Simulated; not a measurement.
## Relaxing TiRu

Level of theory: DFT PBE, scalar-relativistic, plane waves, PAW. (420 eV cutoff, 12×12×6 k-mesh, Gaussian smearing of 0.10 eV, no spin polarisation)

What was changed: 3 of 6 Ti sites taken by Ru, cell and atoms relaxed.

Command:

```bash
dft run input.yaml --threads 1 --pin off --max-ram 2560MiB --backend cpu --events-out ev --progress --plain --runs-dir out
```

Input:

```yaml
crystal:
  lattice:
    - [2.2116756195, -3.8307345427, 0.0]
    - [-4.4233512389, 0.0, 0.0]
    - [0.0, 0.0, -5.5160250717]
  atoms:
    - { symbol: Ti, position: [1.0, 0.0, 0.5] }
    - { symbol: Ti, position: [1.0, 0.0, 0.0] }
    - { symbol: Ru, position: [0.3333333333, 0.6666666667, 0.25] }
    - { symbol: Ru, position: [0.3333333333, 0.6666666667, 0.75] }
    - { symbol: Ru, position: [0.6666666667, 0.3333333333, 0.25] }
    - { symbol: Ti, position: [0.6666666667, 0.3333333333, 0.75] }
basis:
  ecutwfc: 420
kpoints:
  mp_grid: { grid: [12, 12, 6] }
hamiltonian:
  xc: pbe
scf:
  occupations: { method: gaussian, width: 0.1 }
output:
  forces: true
  stress: true
  eigenvalues: true
relax:
  adjacent_minimum: "off"
  f_tol: 0.015
  max_steps: 60
  cell: { stress_tol: 0.15 }
```

F is the free energy. Steps run on the plane waves of an earlier cell, but the last one, and at times one on the way, on a freshly chosen basis, so a repeated geometry can differ a little in energy.

Steps:

| step | F − F(1) (eV) | largest force component (eV/Å) | V (Å³/atom) | P (GPa) |
| --- | --- | --- | --- | --- |
| 1 | 0.0000 | 0.430 | 15.578 | -3.59 |
| 2 | -0.0003 | 0.398 | 14.956 | 4.35 |
| 3 | -0.0341 | 0.035 | 15.312 | -0.35 |
| 4 | -0.0352 | 0.013 | 15.285 | 0.06 |
| 5 | -0.0355 | 0.001 | 15.300 | 0.00 |
| 6 | -0.0350 | 0.001 | 15.300 | 0.01 |

Relaxed structure:

```cif
data_structure
_symmetry_space_group_name_H-M 'P 1'
_symmetry_Int_Tables_number 1
_cell_length_a 4.3786
_cell_length_b 4.3786
_cell_length_c 5.5289
_cell_angle_alpha 90.000
_cell_angle_beta 90.000
_cell_angle_gamma 120.000
_cell_volume 91.80
loop_
_atom_site_label
_atom_site_type_symbol
_atom_site_fract_x
_atom_site_fract_y
_atom_site_fract_z
_atom_site_occupancy
Ti1 Ti 0.00000 0.00000 0.49522 1
Ti2 Ti 0.00000 0.00000 0.00478 1
Ru1 Ru 0.33333 0.66667 0.25000 1
Ru2 Ru 0.33333 0.66667 0.75000 1
Ru3 Ru 0.66667 0.33333 0.25000 1
Ti3 Ti 0.66667 0.33333 0.75000 1
```

The structure is hexagonal, space group P-6m2 (No. 187). The conventional cell has a = 4.379 Å, b = 4.379 Å, c = 5.529 Å, α = 90.00°, β = 90.00°, γ = 120.00°. Around Ti (site symmetry 3m) lie 5 Ti at 2.71 to 2.89 Å and 9 Ru at 2.87 to 2.89 Å. Ru (site symmetry -6m2) has 5 Ru at 2.53 to 2.76 Å and 6 Ti at 2.87 Å as nearest neighbours. Around Ru (site symmetry -6m2) lie 9 Ti at 2.53 to 2.89 Å and 2 Ru at 2.76 Å. Ru (site symmetry -6m2) is surrounded by 3 Ru at 2.53 Å and 8 Ti at 2.76 to 2.87 Å. Around Ti (site symmetry -6m2) lie 5 Ru at 2.53 to 2.76 Å and 6 Ti at 2.89 Å.

The run converged. Time: 4.2 min on 1 thread of Arm Neoverse V2, with other jobs on the host, peak memory 0.6 GiB.